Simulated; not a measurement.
SnS (F-43m), an elastic constant from a strain scan

Computed with an electronic-structure code, DFT PBE+D3(BJ), scalar-relativistic, plane waves, PAW. The runs took a 420 eV cutoff, a Γ-centred 10×10×10 mesh and Gaussian smearing (0.03 eV). No spin polarisation. Energies are free energies at this smearing, counted from the undisturbed cell; pressure is positive in compression.

The undisturbed cell (relaxed at this level; this zinc-blende form isn't the usual structure):

```
Sn S
1.0
     0.00000    3.25357    3.25357
     3.25357    0.00000    3.25357
     3.25357    3.25357    0.00000
Sn S
1 1
Direct
  0.00000 0.00000 0.00000
  0.75000 0.75000 0.75000
```

The cell is strained by ε times the Voigt pattern (0, 1, 0, 0, 0, 0) (xx, yy, zz, yz, xz, xy; engineering shear) with fractional coordinates fixed. The cell holds 2 atoms in V0 = 68.88 Å³. The stress column is τ = (1/V0) dE/dε, got from the stress tensor σ (compression positive) at each point as −det(1 + εP) σ : P(1 + εP)⁻¹, with P the pattern as a tensor.

| ε | ΔE (meV/atom) | τ (GPa) |
| --- | --- | --- |
| -0.0400 | 7.070 | -1.420 |
| -0.0300 | 4.243 | -1.189 |
| -0.0200 | 2.006 | -0.880 |
| -0.0100 | 0.531 | -0.477 |
| 0.0000 | 0.000 | -0.008 |
| 0.0100 | 0.519 | 0.495 |
| 0.0200 | 2.134 | 1.007 |
| 0.0300 | 4.837 | 1.505 |
| 0.0350 | 6.584 | 1.744 |
| 0.0400 | ? | ? |

Which combination of elastic constants does this scan measure, and how large is it?

For small ε, τ = τ0 + Kε with K = pᵀCp, which for this pattern is C11 in the cubic axes. The parabola through τ at ε = -0.0100, 0 and 0.0100 has slope K = 49 GPa at zero. The energies per cell, E = NΔE, of the same two points give K = 2[E(ε₊)/ε₊ − E(ε₋)/ε₋]/[(ε₊ − ε₋)V0] = 49 GPa, in agreement.

Predict the withheld row at ε = 0.0400 from the harmonic law, and compare.

ΔE = V0(τ0 ε + Kε²/2)/N = 8.290 meV/atom and τ = 1.94 GPa. The calculation gives 8.584 meV/atom and 1.98 GPa, a miss of 3.5 % of the harmonic energy, so the harmonic law still holds on this side, though at ε = -0.0400 the energy lies 16 % below it.

The gap closes along the scan, which can put kinks into the curve.

Cost: 10 runs of about 1.5 core-minutes in all, on Intel Xeon Platinum 8175M (Skylake/Cascade Lake) (shared hosts).